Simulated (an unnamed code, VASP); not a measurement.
BaO2 in VASP and in the unnamed code

```xyz
3
Lattice="-1.9008 1.9008 3.3893 1.9008 -1.9008 3.3893 1.9008 1.9008 -3.3893" Properties=species:S:1:pos:R:3 pbc="T T T"
Ba    0.0000    0.0000    0.0000
O     0.0000    0.0000    4.1302
O     0.0000    0.0000    2.6484
```

Alike in both runs: task single point; functional LDA; k mesh 10 × 10 × 10; occupations gaussian, width 0.02 eV; no spin polarisation.

|  | VASP | unnamed code |
| --- | --- | --- |
| version | VASP 6.6.1 | unnamed code |
| potentials or method | VASP PAW LDA potentials, release 64 (Ba_sv, O) | unnamed-code PAW |
| plane-wave cutoff (eV) | 520 | 420 |
| valence electrons in the cell | 22 | 22 |

|  | VASP | unnamed code | unnamed code less VASP |
| --- | --- | --- | --- |
| gap on the k mesh at the Fermi level (eV) | 1.93 | 2.05 | +0.121 |
| least direct gap on the mesh (eV) | 1.93 | 2.05 | +0.121 |
| pressure (GPa) | -2.7 | -5.2 | -2.50 |
| largest component of the traceless stress (GPa) | 0.72 | 1.60 | +0.888 |
| rms of the force components (eV/Å) | 0.130 | 0.271 | +0.1417 |

Atom by atom the forces differ by 0.142 eV/Å (rms over components). One of these differences is far larger than is usual between the two programs; its cause wasn't traced.

Caveats: spin-orbit coupling is left out, which moves the levels of the heavy elements; the pressure holds a Pulay correction of +0.7 GPa for the finite cutoff (unnamed code); the PAW data sets come from PBE, with cores solved anew for the run's functional, which leaves a small shift of forces and pressure (unnamed code). A k mesh can miss the band edges. As with any semilocal functional, this LDA gap is likely too small.

Cost of the runs:

|  | VASP | unnamed code |
| --- | --- | --- |
| wall time | not given | 2.4 s |
| run on | 1 core | 2 threads |
| processor | Intel Xeon Platinum 8488C (Sapphire Rapids) | Arm Neoverse V2 |
| launch command | `mpirun -np 1 vasp_std > vasp.out` | `dft run input.yaml --threads 2 --pin off --max-ram 5632MiB --backend cpu --events-out ev --progress --plain --runs-dir out` |

Each time is that of a single run on a host shared with other jobs, which can slow it. A run may also have computed things that aren't shown. The unnamed code was a development build. These times show the scale of the cost.
